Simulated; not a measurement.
**How far is PAW off for TiPd$_{3}$?**

```
CELL_PARAMETERS angstrom
3.82000 0.00000 0.00000
0.00000 3.82000 0.00000
0.00000 0.00000 3.82000
ATOMIC_POSITIONS crystal
Ti 0.00000 0.00000 0.00000
Pd 0.00000 0.50000 0.50000
Pd 0.50000 0.00000 0.50000
Pd 0.50000 0.50000 0.00000
```

Atoms are numbered in the order listed.

The cell comes from COD entry 1522883, which wasn't checked; take it as a given geometry.

Spin polarisation is left out, and whether a magnetic state lies lower isn't shown here.

All numbers are computed: DFT, PBE, PAW with the program's default frozen-core files, scalar-relativistic; DFT, PBE, all-electron PAW with datasets made for the crystal, scalar-relativistic; DFT, PBE, all-electron LAPW, scalar-relativistic.

For PAW: a Γ-centred 11×11×11 k mesh, Fermi–Dirac smearing of 0.05 eV, cutoff 420 eV, no spin polarisation. The crystal-made all-electron datasets (AE datasets) take a cutoff of 300 eV at this cell. LAPW targets a basis error of 1 meV/atom. The runs share mesh, smearing and spin set-up. Plane-wave (PAW) pressures include the program's estimate of the Pulay term.

Stress and pressure are positive in compression.

Spin–orbit coupling is left out, which moves gradients at and beside heavy atoms by some per cent and at worst by a factor of two.

In a metal, gradients converge slowly with the k mesh: the values move by tens of per cent from one mesh to another, at times in sign, so only the comparison on one mesh counts.

Levels count from the Fermi level.

```tsv
quantity	PAW	AE datasets	LAPW
pressure (GPa)	17.91	17.86	17.86
highest filled level at M (eV)	-2.294	-2.294	-2.294
lowest empty level at M (eV)	0.207	0.207	0.207
highest filled level at Γ (eV)	-0.635	-0.636	-0.636
lowest empty level at Γ (eV)	1.207	1.207	1.207
field gradient Vzz at Pd2 (10²¹ V/m²)	-8.40	-8.33	–
```

PAW's pressure differs from the LAPW value by +0.04 GPa.

Time and hardware: 3 timed runs behind this (inputs of 4 atoms) took 16 to 48 s of wall time each, on one thread (processor not recorded). Launch command: `dft run input.yaml --threads 1 --pin off --max-ram 3072MiB --backend cpu --events-out ev --progress --plain --runs-dir out`. The program was a development build.
